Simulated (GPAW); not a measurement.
Runs of GPAW 26.7.0 on InP. The structure is hexagonal, space group P6_3mc (No. 186). The conventional cell has a = 4.168 Å, b = 4.168 Å, c = 6.840 Å, α = 90.00°, β = 90.00°, γ = 120.00°. In (site symmetry 3m) is surrounded by 4 P at 2.55 to 2.56 Å. P (site symmetry 3m) is surrounded by 4 In at 2.55 to 2.56 Å. Measurements of this composition are mostly on another form, of space group No. 216.

| task | level | potentials or basis | spin | cell | k mesh | cutoff (eV) | smearing | maxiter | optimizer | fmax | max steps | response ecut | mesh quality | gap on the mesh (eV) | pressure (GPa) | relaxed volume (Å³/atom) | largest force (eV/Å) |
| --- | --- | --- | --- | --- | --- | --- | --- | --- | --- | --- | --- | --- | --- | --- | --- | --- | --- |
| relaxation of cell and atoms | PBEint | PAW data sets generated in the run's folder for this functional, pw | off | relaxed | 5 × 5 × 3 | 600 | fermi-dirac 0.05 eV | 150 | BFGS | 0.02 eV/Å | 40 | - | not flagged | (b) | 0.0 | (a) | 0.01 |
| band structure | PBEsol | PAW data sets generated in the run's folder for this functional, pw | SOC, no magnetisation | as given | 5 × 5 × 3 | 600 | fermi-dirac 0.05 eV | 150 | - | - | - | - | not flagged | 0.52 | (c) | - | - |
| relaxation of cell and atoms | r2SCAN+D3(BJ) | GPAW PAW data sets (gpaw-data 1.2.1), pw | off | relaxed | 5 × 5 × 3 | 600 | fermi-dirac 0.05 eV | 150 | BFGS | 0.02 eV/Å | 40 | - | not flagged | 1.17 | 0.0 | 25.36 | 0.01 |
| single point | LDA | the program's PAW data sets (release 1.2.1) made for this functional, pw | off | as given | 6 × 6 × 3 | 450 | fermi-dirac 0.05 eV | 120 | - | - | - | - | not flagged | 0.41 | -4.0 | - | - |

Task: Estimate the missing entries.

Result: (a) 25.61; (b) 0.66; (c) -1.1.

Caveats: spin-orbit coupling is left out, which moves the levels of the heavy elements (some runs); the real-space grid changes only in steps as the cell moves (some runs); spin-orbit coupling was added after a scalar SCF, so levels and gaps hold it while energy, forces, pressure and moments don't (some runs); this program's spin-orbit splittings come out too wide for heavy elements (some runs); the PAW data sets were made with another functional, which shifts forces and pressure a little (some runs); the cutoff is short for stress and forces, so pressures can be off by a GPa or more (some runs).

A k mesh can miss the band edges, and rows without SOC leave out spin-orbit coupling on In.

Wall times with 4 atoms in the input: LDA single point, 22 s; PBEint cell relaxation, 52 s; PBEsol band structure, 2 min; r2SCAN+D3(BJ) cell relaxation, 2.9 min. They ran on one thread of Arm Neoverse V2 or Intel Xeon Platinum 8488C (Sapphire Rapids). The times give a sense of scale, and aren't a controlled comparison. The hosts were shared with other jobs, which can slow a run.
